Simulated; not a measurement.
# Bands of LuPd3

```xyz
4
Lattice="4.0435 0.0000 0.0000 0.0000 4.0435 0.0000 0.0000 0.0000 4.0435" Properties=species:S:1:pos:R:3 pbc="T T T"
Lu    0.0000    0.0000    0.0000
Pd    2.0218    0.0000    2.0218
Pd    0.0000    2.0218    2.0218
Pd    2.0218    2.0218    0.0000
```

Atom numbers follow the list: Lu1, Pd2, Pd3, Pd4.

Structure from Materials Project entry mp-1158 (possibly hypothetical), not relaxed further.

Spin polarisation is left out, and whether a magnetic state lies lower isn't shown here.

Spin–orbit coupling is left out, though it moves levels of the heavy atoms by tenths of an eV or more.

Level of theory: DFT, LDA, all-electron LAPW, scalar-relativistic.

The runs use a Γ-centred 9×9×9 k mesh, Fermi–Dirac smearing of 0.08 eV, basis error target 1 meV/atom, no spin polarisation.

Points in fractions of the reciprocal vectors of this cell: Γ (0, 0, 0), X (0, 0.5, 0), M (0.5, 0.5, 0), R (0.5, 0.5, 0.5). The path joins them by straight lines in the order Γ–X–M–Γ–R–X–R–M; legs that retrace an earlier one aren't tabulated. Energies are in eV from the Fermi level.

Question: Metal or insulator at this level of theory?

Answer: No gap opens: metallic or semimetallic.

Question: Tabulate bands 58 to 65, counted from the lowest band of the run, along the path.

Answer: 
```csv
k (1/Å),point,band 58,band 59,band 60,band 61,band 62,band 63,band 64,band 65
0.00,Γ,-0.91,-0.36,0.07,0.07,0.07,3.56,3.56,3.56
0.19,,-0.90,-0.46,-0.25,-0.25,0.07,2.35,3.55,3.55
0.39,,-0.96,-0.96,-0.89,-0.72,0.07,0.69,3.26,3.26
0.58,,-1.51,-1.51,-1.21,-0.78,-0.77,0.07,2.81,2.81
0.78,X,-1.54,-1.54,-1.47,-1.44,-0.75,0.07,2.60,2.60
0.97,,-1.75,-1.53,-1.42,-1.07,-0.88,-0.15,2.52,2.78
1.17,,-1.92,-1.49,-1.41,-1.21,-0.73,-0.63,2.31,2.76
1.36,,-2.02,-1.69,-1.57,-1.42,-1.08,-0.68,2.14,2.28
1.55,M,-1.97,-1.74,-1.74,-1.38,-1.27,-0.84,2.09,2.09
1.83,,-1.77,-1.64,-1.55,-1.53,-0.93,-0.42,2.07,2.50
2.10,,-1.40,-1.35,-1.13,-0.95,-0.42,0.47,2.19,3.22
2.38,,-0.94,-0.69,-0.44,-0.43,-0.06,2.22,2.70,3.60
2.65,Γ,-0.91,-0.36,0.07,0.07,0.07,3.56,3.56,3.56
2.99,,-1.03,-0.75,-0.75,-0.73,-0.07,2.10,2.79,2.79
3.33,,-1.90,-1.67,-1.28,-1.28,-0.17,0.55,2.38,2.38
3.66,,-1.82,-1.14,-1.14,-0.86,-0.23,0.79,2.02,2.02
4.00,R,-1.86,-0.25,-0.25,-0.25,0.91,1.62,1.62,1.62
4.27,,-1.79,-1.02,-0.84,-0.29,-0.24,0.65,2.00,2.10
4.55,,-1.98,-1.56,-1.55,-1.24,-0.44,-0.37,2.55,2.60
4.82,,-1.69,-1.57,-1.48,-1.02,-0.90,-0.26,2.66,2.71
5.10,X,-1.54,-1.54,-1.47,-1.44,-0.75,0.07,2.60,2.60
6.20,R,-1.86,-0.25,-0.25,-0.25,0.91,1.62,1.62,1.62
6.39,,-1.79,-0.59,-0.59,-0.36,0.20,1.10,1.79,1.79
6.58,,-1.63,-1.26,-1.26,-0.90,-0.64,0.14,1.98,1.98
6.78,,-1.87,-1.75,-1.75,-1.46,-1.02,-0.59,2.06,2.06
6.97,M,-1.97,-1.74,-1.74,-1.38,-1.27,-0.84,2.09,2.09
```

The run behind this (4 atoms in its input) took 53 s of wall time on one thread (processor not recorded). The program was a development build.
